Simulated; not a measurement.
Runs of the program on CrB2. It takes space group P6/mmm (No. 191, hexagonal). Conventional cell: a = 2.970 Å, b = 2.970 Å, c = 3.070 Å, α = 90.00°, β = 90.00°, γ = 120.00°. Cr (site symmetry 6/mmm) is surrounded by 12 B at 2.30 Å. B (site symmetry -6m2) is surrounded by 3 B at 1.71 Å.

```csv
task,level,cell,smearing,gap on the mesh (eV),pressure (GPa),moment (μB),relaxed volume (Å³/atom)
relaxation of cell and atoms,PBEsol+D3(BJ),relaxed,fermi-dirac 0.05 eV,none,0.0,0.44,7.19
relaxation of cell and atoms,PBEsol+D4,relaxed,fermi-dirac 0.05 eV,none,0.0,0.45,(c)
relaxation of cell and atoms,RPBE+D3(BJ),relaxed,fermi-dirac 0.05 eV,none,0.0,0.45,(b)
relaxation of cell and atoms,BLYP+D3(BJ),relaxed,fermi-dirac 0.05 eV,none,0.0,1.05,(a)
single point,PBE,as given,gaussian 0.03 eV,none,-4.2,1.28,-
```

Alike in all rows: potentials or basis built-in PAW; spin collinear, ferromagnetic start; k mesh 10 × 10 × 9; cutoff (eV) 420.

Fill in the values left out.

(a) 7.46; (b) 6.86; (c) 7.22.

Caveats: a cell with one magnetic atom can't hold antiferromagnetic order, which such compounds often take; the plane-wave basis is chosen anew once the cell has moved, so the energies of steps on either side of that aren't comparable (some runs); pairwise dispersion overbinds metals, which lowers pressure and volume (some runs); the PAW data sets come from PBE, with cores solved anew for the run's functional, which leaves a small shift of forces and pressure (some runs); the volume moved by -12 % from the deposited cell, more than functionals usually miss (some runs).

A gap of «none» marks a metal or a gap under the smearing width.

Wall times with 3 atoms in the input: PBE single point, 2.3 s; PBEsol+D3(BJ) cell relaxation, 6.6 s; RPBE+D3(BJ) cell relaxation, 7.3 s; PBEsol+D4 cell relaxation, 8.5 s; BLYP+D3(BJ) cell relaxation, 11 s. They ran on 2 threads of AMD EPYC 9R45 (Zen 5) or Intel Xeon Platinum 8488C (Sapphire Rapids). Each time covers all that its run computed. The hosts were shared, so the times are rough. The program was a development build.
